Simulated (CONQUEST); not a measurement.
GaAgS2:

```xyz
16
Lattice="5.7540 0.0000 0.0000 0.0000 5.7540 0.0000 0.0000 0.0000 10.2950" Properties=species:S:1:pos:R:3 pbc="T T T"
Ag    0.0000    2.8770    2.5737
Ag    2.8770    0.0000    7.7212
Ag    0.0000    0.0000    0.0000
Ag    2.8770    2.8770    5.1475
Ga    0.0000    2.8770    7.7212
Ga    2.8770    0.0000    2.5737
Ga    0.0000    0.0000    5.1475
Ga    2.8770    2.8770    0.0000
S     1.4385    4.6262    3.8606
S     4.3155    1.7492    9.0081
S     1.1278    1.4385    6.4344
S     4.0048    4.3155    1.2869
S     1.4385    4.0048    9.0081
S     4.3155    1.1278    3.8606
S     1.7492    1.4385    1.2869
S     4.6262    4.3155    6.4344
```

Program: CONQUEST 1.3. Alike in all runs: task single point; level PBE; no spin polarisation; cell as given; k mesh 4 × 4 × 3; smearing fermi-dirac 0.05 eV.

Order these runs on this cell by their band gap on the k mesh, lowest first.
A. potentials or basis PseudoDojo NC PBE, DZP, grid cutoff 120 Ha
B. potentials or basis PseudoDojo NC PBE, DZ, grid cutoff 120 Ha
C. potentials or basis PseudoDojo NC PBE, SZ, grid cutoff 120 Ha
D. potentials or basis PseudoDojo NC PBE, SZP, grid cutoff 120 Ha

C (1.15 eV), B (1.36 eV), A (1.54 eV), D (1.80 eV).

Caveats: the basis of atomic orbitals isn't converged, which shifts pressures, moduli and gaps; forces of over 1 eV/Å show positions far from the minimum, so gaps and moduli don't describe the material at rest; the atomic basis is small (some runs); an odd mesh through Γ misses points on the zone boundary, where band edges often lie (some runs); the box holds several primitive cells, so bands are folded and the points are those of the box's own zone (some runs).

Time and hardware: 4 timed runs behind this (PBE single point) needed 1.8 to 7.4 min of wall time each, on one thread of AMD EPYC (Zen 3). Launch command: `OMP_NUM_THREADS=1 Conquest`. The hosts were shared, so the times are rough.
